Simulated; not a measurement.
# SnIr: properties of a relaxed candidate, part 2 of 2

The task, for SnIr: repeat the electronic structure at other levels of theory.

DFT PBE, scalar-relativistic, plane waves, PAW. Earlier steps stand in the parts before.

### Step 5. Level of theory: LDA

Contents of input.yaml:

```yaml
crystal:
  lattice:
    - [4.0326299759, 0.0, 0.0]
    - [-2.016314988, 3.4923600032, 0.0]
    - [0.0, 0.0, 5.6595267916]
  atoms:
    - { symbol: Sn, position: [0.3333333333, 0.6666666667, 0.25] }
    - { symbol: Sn, position: [0.6666666667, 0.3333333333, 0.75] }
    - { symbol: Ir, position: [0.0, 0.0, 0.0] }
    - { symbol: Ir, position: [0.0, 0.0, 0.5] }
basis:
  ecutwfc: 420
kpoints:
  mp_grid: { grid: [12, 12, 8] }
  band_path:
    path:
      - [[0.0, 0.0, 0.0], [0.5, 0.0, 0.0], [0.33333333, 0.33333333, 0.0], [0.0, 0.0, 0.0], [0.0, 0.0, 0.5], [0.5, 0.0, 0.5], [0.33333333, 0.33333333, 0.5], [0.0, 0.0, 0.5]]
      - [[0.5, 0.0, 0.5], [0.5, 0.0, 0.0]]
      - [[0.33333333, 0.33333333, 0.5], [0.33333333, 0.33333333, 0.0]]
    npoints: 14
hamiltonian:
  xc: lda
scf:
  occupations: { method: gaussian, width: 0.1 }
  n_extra_bands: 10
output:
  forces: true
  stress: true
  eigenvalues: true
  populations: true
  dos: { projected: true, de: 0.02, nscf_kmesh: { grid: [15, 15, 10] } }
  bader: true
  write_density: true
  write_potential: true
  elf: true
  volumetric_format: npy
```

On the command line:

```
$ dft run input.yaml --threads 1 --pin off --max-ram 2560MiB --backend cpu --events-out ev --progress --plain --runs-dir out
```

The log of the run:

```text
Warning: RAYON_NUM_THREADS=1 ignored (pool sized by the plan → 1); use --threads N
scf.n_extra_bands = 10 over 31 filled bands (N_el = 62.0): the run solves 41 bands
Engine: dft, aarch64-unknown-linux-gnu
Pseudopotentials: kind: paw
Pseudopotential: Sn, paw, valence charge 14, recommended cutoff 420 eV (normal), Sn.paw
Pseudopotential: Ir, paw, valence charge 17, recommended cutoff 420 eV (normal), Ir.paw
Functional definition: SPW92
  exchange = slater_x
  correlation = pw_c
Crystal: 4 atoms, lattice volume = 79.705 Å³
Basis set: ecut = 420 eV, 1543 PW (Γ)
Bands: 41, of which v1, the nominal top of the filled ones, is band 31 counted from 1 (30 counted from 0)
Symmetry: 24 space group operations
Space group: P63/mmc (ITA 194), of the structure as read, at distance tolerance 4.3e-5 Å
k-points: 95 of 1152
Non-local potential: Sn, projectors of the file, l = 0: 2, l = 1: 2, l = 2: 2, l = 3: 2
Non-local potential: Ir, projectors of the file, l = 0: 3, l = 1: 2, l = 2: 2, l = 3: 1
PAW form: soft (Blöchl's): semilocal exchange-correlation on the pseudo side does not see the compensation charge
PAW frozen core: Sn, regenerated for the run's functional, and the local potential with it (the file was generated under x = pbe(κ = 0.804, μ = 0.2195149727645171), c = pbe(β = 0.06672455060314922))
PAW frozen core: Ir, regenerated for the run's functional, and the local potential with it (the file was generated under x = pbe(κ = 0.804, μ = 0.2195149727645171), c = pbe(β = 0.06672455060314922))
PAW one-centre angular grid: Sn, 590 points (default); XC on 64 Gauss nodes
PAW one-centre angular grid: Ir, 590 points (default); XC on 64 Gauss nodes
Initial density: superposition of atomic densities (neutral atoms: chi_scale 0, normalization atom), corrected by the library's trained network
Initial wavefunctions: pseudopotential atomic-orbital guess
Functional: x = slater, c = lda
SCF iter   1: F=—  HF=-35086.595157 eV  |F-HF|=—  |Δ(HF+E_count)|=         —  Δρ=7.17e-3  dr2=1.76e-2  ethr=1.77e-3  ⟨swp⟩=6.3  Hψ=15835  notcnv=0  defer=119
preconditioner: auto → Kerker (q_TF=auto, 2.616 Å⁻¹)  [metal: Δε(μ)=0.057 eV  Ē_g=16.741 eV  σ=0.100 eV  W_gap=0.31  n_scr=22 (ndim 8)  ℏωp=28.2 eV  f_vac=0.007  D(μ)=1.67/eV (n_scr^D=8)]
SCF iter   2: F=—  HF=-35086.588829 eV  |F-HF|=—  |Δ(HF+E_count)|=   6.33e-3  Δρ=3.57e-3  dr2=5.10e-3  ethr=2.83e-5  ⟨swp⟩=2.0  Hψ=5791  notcnv=0  defer=166
SCF iter   3: F=—  HF=-35086.587229 eV  |F-HF|=—  |Δ(HF+E_count)|=   1.60e-3  Δρ=7.28e-4  dr2=4.66e-4  ethr=8.22e-6  ⟨swp⟩=2.0  Hψ=4499  notcnv=0  defer=166
SCF iter   4: F=—  HF=-35086.587115 eV  |F-HF|=—  |Δ(HF+E_count)|=   1.13e-4  Δρ=1.33e-4  dr2=2.14e-5  ethr=7.52e-7  ⟨swp⟩=2.0  Hψ=4401  notcnv=0  defer=166
SCF iter   5: F=—  HF=-35086.587102 eV  |F-HF|=—  |Δ(HF+E_count)|=   1.30e-5  Δρ=2.71e-5  dr2=8.73e-7  ethr=3.46e-8  ⟨swp⟩=2.1  Hψ=4759  notcnv=0  defer=166
SCF iter   6: F=-35086.587102 eV  HF=-35086.587102 eV  |F-HF|=2.39e-8  |Δ(HF+E_count)|=   2.70e-7  Δρ=8.34e-6  dr2=5.50e-8  ethr=1.61e-10  ⟨swp⟩=14.3  Hψ=30336  notcnv=0
SCF 1 converged in 6 iterations: F = -35086.587102 eV  dr2 = 5.50e-8
NSCF: frozen V_eff on 129 k-points
NSCF: frozen V_eff on 162 k-points
SCF converged after 6 iterations
Free energy (F): -35086.587102 eV
Harris-Foulkes:  -35086.587102 eV  (|F-HF|=2.39e-8)
Internal energy: -35086.578859 eV  (E = F + TS)
E sigma→0 (E₀):  -35086.582980 eV
Entropy (-TS):   -0.008243 eV (-2.061 meV/atom)
Fermi energy:    15.458855 eV
--- Per-component energies (eV) ---
  E_band       = -494.457685
  E_kinetic    = 1628.262443
  E_local      = -4638.032938  (includes V_loc(G=0)·N_el)
  E_nonlocal   = 108.233801
  E_hartree    = 2201.301539
  E_xc         = -1289.170003
  E_vxc        = -795.438717  (∫ρ·V_xc dr)
  E_paw        = -25904.811596  (= ΣΔE_a)
  E_vpaw       = -1200.082021  (= ΣTr[D̂ρ^β])
  E_aug_tail   = 0.000094  (compensation charges beyond the density's cutoff)
  E_ewald      = -7194.035200
  E_core_change = 1.673001  (= ΣΔE_core)
  E_smearing   = -0.008243  (= −TS)
  E_closure    = 0.000000  (closes the sum)
  Σ components = -35086.587102   (vs F -35086.587102, Δ=0.00e0)
--- Forces (eV/Å), atoms counted from 1 ---
  atom   1  Sn     0.00000000    -0.00000000     0.00000000
  atom   2  Sn    -0.00000000     0.00000000     0.00000000
  atom   3  Ir     0.00000000     0.00000000     0.00000000
  atom   4  Ir     0.00000000     0.00000000    -0.00000000
  max |Σ_I F_I| component: 2.10e-30 eV/Å
--- Stress (GPa, compression-positive) ---
       -8.897465       0.000000       0.000000
       -0.000000      -8.897465       0.000000
        0.000000       0.000000      -9.992992
  P = ⅓ Tr σ = -9.2626 GPa (-92.626 kbar)
--- Band table (eV; the first three rows and the last of 95) ---
  k-point 0: bands = ["-75.9778", "-75.9653", "-33.0332", "-32.7971", "-32.7971", "-32.7699", "-32.7699", "-32.7545", "-5.5593", "-5.5593", "-5.4956", "-5.4956", "-5.4897", "-5.4853", "-5.4722", "-5.4722", "-5.4671", "-5.4671", "4.5998", "9.1182", "9.7989", "11.3743", "11.3743", "11.3828", "12.8395", "12.8395", "13.6466", "13.6466", "15.0290", "15.0290", "18.0490", "18.1532", "18.1532", "20.2096", "20.3894", "22.3002", "22.3002", "22.8755", "22.8809", "22.8809", "25.1131"]
  k-point 1: bands = ["-75.9773", "-75.9657", "-33.0228", "-32.7961", "-32.7961", "-32.7709", "-32.7709", "-32.7652", "-5.5561", "-5.5561", "-5.4956", "-5.4956", "-5.4894", "-5.4854", "-5.4728", "-5.4728", "-5.4698", "-5.4698", "4.6853", "8.3730", "10.5854", "11.4413", "11.4413", "11.4825", "12.8919", "12.8919", "13.5375", "13.5375", "14.8448", "14.8448", "17.6979", "18.4256", "18.4256", "19.8976", "20.4546", "22.2042", "22.2042", "22.9670", "22.9670", "23.1647", "24.9988"]
  k-point 2: bands = ["-75.9760", "-75.9671", "-32.9930", "-32.7959", "-32.7932", "-32.7932", "-32.7739", "-32.7739", "-5.5471", "-5.5471", "-5.4969", "-5.4969", "-5.4887", "-5.4856", "-5.4761", "-5.4761", "-5.4745", "-5.4745", "4.9394", "7.4527", "11.5754", "11.6385", "11.6385", "11.7633", "13.0462", "13.0462", "13.2349", "13.2349", "14.4442", "14.4442", "17.0321", "18.8743", "19.0793", "19.0793", "20.9597", "21.9047", "21.9047", "23.2036", "23.2036", "23.5479", "24.4941"]
  k-point 94: bands = ["-75.9715", "-75.9715", "-32.8945", "-32.8945", "-32.7877", "-32.7877", "-32.7867", "-32.7867", "-5.5304", "-5.5304", "-5.5196", "-5.5196", "-5.4690", "-5.4690", "-5.4657", "-5.4657", "-5.4523", "-5.4523", "7.9313", "7.9313", "11.1411", "11.1411", "11.2897", "11.2897", "12.5713", "12.5713", "13.6622", "13.6622", "13.7349", "13.7349", "15.6070", "15.6070", "15.8048", "15.8048", "22.3134", "22.3134", "23.5551", "23.5551", "23.7739", "23.7739", "26.4225"]
--- Löwdin populations: 4 sites ---
  site symbol       q [e]
     0     Sn     13.9561
     1     Sn     13.9561
     2     Ir     16.8979
     3     Ir     16.8979
  spilling = 0.004711 (of n_electrons = 62.000000)
--- Bader charges: 4 sites ---
  site symbol  charge [e]  shift [e]
     0     Sn      0.8181     0.0016
     1     Sn      0.8181     0.0016
     2     Ir     -0.8181     0.0016
     3     Ir     -0.8182     0.0016
  estimated error of the sums over rays = 4.4e-4 e
```

Run time: 60 s. Hardware: 1 thread of Arm Neoverse V2, shared host; peak memory 0.57 GiB.

By site:

```csv
atom,Löwdin electrons,Bader charge (e),Bader volume (Å³)
Sn1,13.96,+0.82,17.9
Sn2,13.96,+0.82,17.9
Ir3,16.90,-0.82,22.0
Ir4,16.90,-0.82,22.0
```

The Löwdin counts miss 0.29 of the 62 electrons, which the atomic orbitals do not span, so they are no charges.

From bands.tsv, the levels nearest the Fermi level at the path's corners, in eV from the Fermi level:

| point | band 29 | band 30 | band 31 | band 32 | band 33 | band 34 | band 35 | band 36 |
| --- | --- | --- | --- | --- | --- | --- | --- | --- |
| Γ | -0.43 | -0.43 | 2.59 | 2.69 | 2.69 | 4.75 | 4.93 | 6.84 |
| M | -1.22 | -0.84 | -0.67 | -0.57 | -0.38 | 2.60 | 3.73 | 6.36 |
| K | -0.96 | -0.55 | -0.55 | -0.47 | 1.65 | 1.65 | 3.50 | 3.50 |
| Γ | -0.43 | -0.43 | 2.59 | 2.69 | 2.69 | 4.75 | 4.93 | 6.84 |
| A | -1.84 | -1.84 | 1.43 | 1.43 | 5.23 | 5.23 | 5.23 | 5.23 |
| L | -1.35 | -1.35 | -1.21 | -1.21 | 2.78 | 2.78 | 4.69 | 4.69 |
| H | -1.72 | -1.72 | 0.15 | 0.15 | 0.35 | 0.35 | 6.86 | 6.86 |
| A | -1.84 | -1.84 | 1.43 | 1.43 | 5.23 | 5.23 | 5.23 | 5.23 |
| L | -1.35 | -1.35 | -1.21 | -1.21 | 2.78 | 2.78 | 4.69 | 4.69 |
| M | -1.22 | -0.84 | -0.67 | -0.57 | -0.38 | 2.60 | 3.73 | 6.36 |
| H | -1.72 | -1.72 | 0.15 | 0.15 | 0.35 | 0.35 | 6.86 | 6.86 |
| K | -0.96 | -0.55 | -0.55 | -0.47 | 1.65 | 1.65 | 3.50 | 3.50 |

States per cell in windows of 1 eV, from dos.tsv and pdos.tsv (zero at the Fermi level):

| from | to | total | Sn 5s | Sn 5p | Ir 6s | Ir 5d |
| --- | --- | --- | --- | --- | --- | --- |
| -8 | -7 | 1.99 | 1.34 | 0.12 | 0.09 | 0.42 |
| -7 | -6 | 0.09 | 0.06 | 0.01 | 0.00 | 0.02 |
| -6 | -5 | 0.84 | 0.07 | 0.33 | 0.15 | 0.27 |
| -5 | -4 | 2.93 | 0.12 | 1.16 | 0.22 | 1.38 |
| -4 | -3 | 4.25 | 0.04 | 0.97 | 0.13 | 3.05 |
| -3 | -2 | 4.70 | 0.10 | 0.98 | 0.10 | 3.44 |
| -2 | -1 | 5.90 | 0.07 | 0.58 | 0.17 | 4.96 |
| -1 | 0 | 3.34 | 0.10 | 0.39 | 0.08 | 2.71 |
| 0 | 1 | 1.59 | 0.11 | 0.58 | 0.06 | 0.78 |
| 1 | 2 | 1.64 | 0.17 | 0.66 | 0.06 | 0.68 |
| 2 | 3 | 1.46 | 0.18 | 0.65 | 0.06 | 0.50 |
| 3 | 4 | 1.87 | 0.25 | 0.83 | 0.19 | 0.49 |
| 4 | 5 | 1.90 | 0.14 | 0.93 | 0.27 | 0.33 |
| 5 | 6 | 1.64 | 0.05 | 0.88 | 0.21 | 0.21 |

A further 38 or so states lie below the table's range.

Density in a lattice plane of the grid's cell (edges 4.03 and 5.66 Å, at 0.000 of the third edge), which holds Ir.

Values in e/Å³, 12 rows by 8 columns:
```
6.70 3.49 0.57 0.20 0.15 0.20 0.57 3.49
1.07 0.65 0.30 0.22 0.21 0.22 0.30 0.65
0.39 0.32 0.24 0.23 0.26 0.23 0.24 0.32
1.08 0.65 0.30 0.22 0.21 0.22 0.30 0.65
6.77 3.47 0.57 0.20 0.15 0.20 0.57 3.47
9.02 6.16 0.82 0.20 0.13 0.20 0.82 6.16
6.77 3.47 0.57 0.20 0.15 0.20 0.57 3.47
1.08 0.65 0.30 0.22 0.21 0.22 0.30 0.65
0.39 0.32 0.24 0.23 0.26 0.23 0.24 0.32
1.07 0.65 0.30 0.22 0.21 0.22 0.30 0.65
6.70 3.49 0.57 0.20 0.15 0.20 0.57 3.49
8.98 6.28 0.83 0.20 0.13 0.20 0.83 6.28
```
Columns run along the first of these edges and rows up along the second, over one cell in 8 and 12 even steps from the bottom left corner. Atoms in the plane (fractional): Ir at (0.00, 0.00), Ir at (0.00, 0.50).

ELF in the same plane.

Ten even steps from '0' (0.22) to '9' (0.67):
```
789742210001224798
997422221112222479
432122221112222123
111223211111232211
332233211111233223
111223211111232211
332122221112222123
997422221112222479
799742210001224799
269842210001224896
799742210001224799
997422221112222479
332122221112222123
111223211111232211
332233211111233223
111223211111232211
432122221112222123
997422221112222479
789742210001224798
159842110001124895
```
Columns run along the first of these edges and rows up along the second, over one cell in 18 and 20 even steps from the bottom left corner. Atoms in the plane (fractional): Ir at (0.00, 0.00), Ir at (0.00, 0.50).

Both are smooth fields of the valence electrons: close to the nuclei they are not physical.

### Step 6. Changed: chi_scale 0.0, lower_state_search full, scf.algorithm direct_min

Contents of input.yaml:

```yaml
crystal:
  lattice:
    - [4.0326299759, 0.0, 0.0]
    - [-2.016314988, 3.4923600032, 0.0]
    - [0.0, 0.0, 5.6595267916]
  atoms:
    - { symbol: Sn, position: [0.3333333333, 0.6666666667, 0.25] }
    - { symbol: Sn, position: [0.6666666667, 0.3333333333, 0.75] }
    - { symbol: Ir, position: [0.0, 0.0, 0.0] }
    - { symbol: Ir, position: [0.0, 0.0, 0.5] }
basis:
  ecutwfc: 420
kpoints:
  mp_grid: { grid: [12, 12, 8] }
hamiltonian:
  xc: lda
scf:
  occupations: { method: gaussian, width: 0.1 }
  initial_density: { chi_scale: 0.0 }
  lower_state_search: full
  algorithm: direct_min
output:
  forces: true
  eigenvalues: true
  stress: true
```

On the command line:

```
$ dft run input.yaml --threads 1 --pin off --max-ram 2560MiB --backend cpu --events-out ev --progress --plain --runs-dir out
```

The log of the run, shortened:

```text
Warning: RAYON_NUM_THREADS=1 ignored (pool sized by the plan → 1); use --threads N
the run goes by scf.lower_state_search full: where its kind and settings allow, a search for a lower-energy state can add stability tests and further SCF calculations, which can take many times as long as the SCF (see the manual's entry of the key); standard usually adds fewer, off none
[...]
[... 4 set-up lines as earlier in the session ...]
[...]
Crystal: 4 atoms, lattice volume = 79.705 Å³
Basis set: ecut = 420 eV, 1543 PW (Γ)
Bands: 38, of which v1, the nominal top of the filled ones, is band 31 counted from 1 (30 counted from 0)
[... 1 set-up line as earlier in the session ...]
[...]
the search or the solves at the SCF's close seem to have found levels that the self-consistency loop had missed (the run counts 3). By its estimate they hold under 1e-12 electrons; where the run keeps them, the occupations were computed again with them
SCF converged after 8 iterations
Free energy (F): -35086.587102 eV
[...]
E sigma→0 (E₀):  -35086.582980 eV
Entropy (-TS):   -0.008243 eV (-2.061 meV/atom)
Fermi energy:    15.458912 eV
[...]
--- Forces (eV/Å), atoms counted from 1 ---
  atom   1  Sn     0.00000000    -0.00000000     0.00000000
  atom   2  Sn    -0.00000000     0.00000000     0.00000000
  atom   3  Ir    -0.00000000     0.00000000     0.00000000
  atom   4  Ir    -0.00000000     0.00000000     0.00000000
[...]
--- Stress (GPa, compression-positive) ---
       -8.897502      -0.000000       0.000000
       -0.000000      -8.897502       0.000000
        0.000000       0.000000      -9.992739
  P = ⅓ Tr σ = -9.2626 GPa (-92.626 kbar)
--- Band table (eV; the first three rows and the last of 95) ---
[...]
```

Run time: 2.2 min. Hardware: 1 thread of Arm Neoverse V2, shared host; peak memory 0.86 GiB.

```csv
run,ending,energy change,pressure (GPa),gap (eV),force (eV/Å),cycles,time
step 5,converged,0,-9.3,0.00,0.00,6,60 s
variant,converged,0.0 meV/atom,-9.3,0.00,0.00,8,2.2 min
```

The changed input (start, search for lower states and solver) leaves the energy the same to the digits printed.

### Step 7. Comparison of the levels of theory

```csv
level,gap (eV),pressure (GPa),CPU time,against the first
PBE,0.00,0.0,60 s,× 1
r2SCAN,0.00,-4.1,1.9 min,× 1.9
LDA,0.00,-9.3,60 s,× 1
```

All at the geometry relaxed with the first.

### Step 8. Results

What follows sums up all 2 parts.

| quantity | value |
| --- | --- |
| gap (r2SCAN) | none (metal) |
| states at the Fermi level (r2SCAN) | 1.67 per eV per cell |
| Bader charges (r2SCAN) | Sn +0.90, Ir -0.90 e |
| gap (LDA) | none (metal) |
| states at the Fermi level (LDA) | 1.81 per eV per cell |
| Bader charges (LDA) | Sn +0.82, Ir -0.82 e |

What this shows: All levels find a metal. At this fixed cell LDA gives -9.3 GPa, so it would relax to a smaller volume. These runs have no spin-orbit coupling; with Ir it would split and shift bands.
